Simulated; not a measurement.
Runs of the program on GaSb. It takes space group F-43m (No. 216, cubic). The conventional cell has a = 6.118 Å, b = 6.118 Å, c = 6.118 Å, α = 90.00°, β = 90.00°, γ = 90.00°. Around Sb (site symmetry -43m) lie 4 Ga at 2.65 Å. Ga (site symmetry -43m) has 4 Sb at 2.65 Å as nearest neighbours.

| task | level | potentials or basis | cell | k mesh | cutoff (eV) | points for each segment of the path | mesh quality | gap on the mesh (eV) | pressure (GPa) | V0 of scaled cells (Å³/atom) | relaxed volume (Å³/atom) | B0 (GPa) |
| --- | --- | --- | --- | --- | --- | --- | --- | --- | --- | --- | --- | --- |
| band structure | BLYP | built-in PAW | as given | 8 × 8 × 8 | 420 | 14 | not flagged | none | (c) | - | - | - |
| relaxation of cell and atoms | rPW86-PBE+rVV10 | built-in PAW | relaxed | 8 × 8 × 8 | 420 | - | not flagged | - | 0.0 | - | 30.44 | - |
| relaxation of cell and atoms | LDA | built-in PAW | relaxed | 8 × 8 × 8 | 420 | - | not flagged | - | 0.0 | - | 27.68 | - |
| density of states | PBE | built-in PAW | as given | 8 × 8 × 8 | 420 | - | not flagged | none | 2.3 | - | - | - |
| equation of state | r2SCAN | built-in PAW | as given | 8 × 8 × 8 | 500 | - | not flagged | - | - | 28.82 | - | 53 |
| equation of state | PBE | built-in PAW | as given | 8 × 8 × 8 | 420 | - | not flagged | - | - | 30.01 | - | 44 |
| band structure | PBE | PseudoDojo stringent (PBE files) | as given | 8 × 8 × 8 | 1551 | 14 | not flagged | none | (a) | - | - | - |
| relaxation of cell and atoms | RPBE+D4 | built-in PAW | relaxed | 8 × 8 × 8 | 420 | - | not flagged | 0.28 | 0.0 | - | 28.05 | - |
| equation of state | PBE | built-in PAW polarizable | as given | 8 × 8 × 8 | 420 | - | not flagged | - | - | 30.01 | - | 44 |
| relaxation of cell and atoms | exchange-only PBE | built-in PAW | relaxed | 8 × 8 × 8 | 420 | - | not flagged | - | 0.0 | - | 36.32 | - |
| equation of state | PBEsol | PseudoDojo PBEsol stringent | as given | 8 × 8 × 8 | 1551 | - | not flagged | - | - | (b) | - | 51 |
| single point | PBE | built-in PAW | as given | 4 × 4 × 4 | 420 | - | coarse | none | 2.9 | - | - | - |

Alike in all rows: no spin polarisation; smearing fermi-dirac 0.05 eV.

Question: Fill in the values left out.

Answer: (a) 2.4; (b) 28.56; (c) 5.3.

Caveats: some runs use coarse meshes; the PAW data sets come from PBE, with cores solved anew for the run's functional, which leaves a small shift of forces and pressure (some runs); this crystal is a semiconductor, whose small gap the functional closes, so the metal is an error of the method (some runs); the plane-wave basis is chosen anew once the cell has moved, so the energies of steps on either side of that aren't comparable (some runs); spin-orbit coupling is left out, which moves the levels of the heavy elements (some runs); the PAW data sets were made with another functional, which shifts forces and pressure a little (some runs); the volume moved by over 15 % (some runs); the volume moved by +27 % from the deposited cell, more than functionals usually miss (some runs).

A k mesh can miss the band edges, and the runs leave out spin-orbit coupling on Ga, Sb.

A gap of «none» marks a metal or a gap under the smearing width.

The runs don't all hold the same shells in valence.

Cost: 12 timed runs behind this (inputs of 2 atoms) took 0.95 to 81 s of wall time each (median 11 s), on 2 threads of Arm Neoverse V2. Among them: PBE single point, 0.95 s; LDA cell relaxation, 5 s; RPBE+D4 cell relaxation, 6.4 s; PBE equation of state (2 runs), 12 to 13 s each; PBE band structure, 36 s; PBEsol equation of state, 81 s. This isn't a like-for-like benchmark. The hosts were shared, so the times are rough. The program was a development build.
